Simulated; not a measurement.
Clean, relaxed (100) surface of AlRu, space group Pm-3m (No. 221) (top face towards +c; atoms held fixed, by place in the list: 1, 2, 3):

```yaml
crystal:
  lattice:
    - [2.97641, 0.00000, 0.00000]
    - [0.00000, 2.97641, 0.00000]
    - [0.00000, 0.00000, 24.44102]
  atoms:
    - { symbol: Ru, position: [0.50000, 0.50000, 0.34778] }
    - { symbol: Al, position: [0.00000, 0.00000, 0.40867] }
    - { symbol: Ru, position: [0.50000, 0.50000, 0.46956] }
    - { symbol: Al, position: [0.00000, 0.00000, 0.52963] }
    - { symbol: Ru, position: [0.50000, 0.50000, 0.59230] }
    - { symbol: Al, position: [0.00000, 0.00000, 0.64368] }
```

Method: DFT PBEsol, scalar-relativistic, plane waves, PAW. Cutoff 420 eV; k points 10×10×1 on the computed 6-atom cell (Γ-centred); Gaussian smearing, width 0.10 eV; no spin polarisation. A dipole correction removes the field between periodic images along c.

O (atom) is put at the bridge (Al-Al) at (0.00, 0.50) site, one adsorbate per 8.9 Å², and relaxed. The adsorption energy is E(slab + adsorbate) − E(slab) − E(free adsorbate, spin-polarised where open-shell). Heights count from the highest slab atom after relaxation. Bonded neighbours lie within 1.25 times the sum of covalent radii (1.35 for H) and, on that scale, within 12 % of the closest. With the adsorbate the cell is lengthened along c to keep the vacuum.

Q: How strongly does it bind, and where does its anchoring atom end?

A: -6.41 eV; at (0.00, 0.50), 2 bonded neighbours (Al).

Q: How high does its anchoring atom sit over the highest slab atom, and what is the shortest contact with the surface?

A: 0.87 Å; O–Al 1.72 Å.

Q: The clean face has a work function of 3.22 eV. How does the adsorbate change it?

A: By +3.64 eV.

Each end is the local minimum or symmetric point that its start leads to. The slab is only 7.4 Å thick, so the energies aren't converged with thickness.

Spin polarisation was left out, and a magnetic state may lie lower.

Wall time of the runs, where recorded: PBEsol cell relaxation (2 atoms), 27 s on one thread; PBEsol relaxation (4 runs, 6 to 7 atoms), 39 s to 3.7 min each on 1 to 2 threads; PBEsol single point, 2.3 min on 4 threads. They ran on Arm Neoverse V2 or Intel Xeon at 2.5 GHz (Skylake/Cascade Lake), where recorded. Launch command of the longest: `dft run input.yaml --threads 1 --pin off --max-ram 2560MiB --backend cpu --events-out ev --progress --plain --runs-dir out`. This isn't a like-for-like benchmark. Some hosts were shared, so the times are rough. The program was a development build.
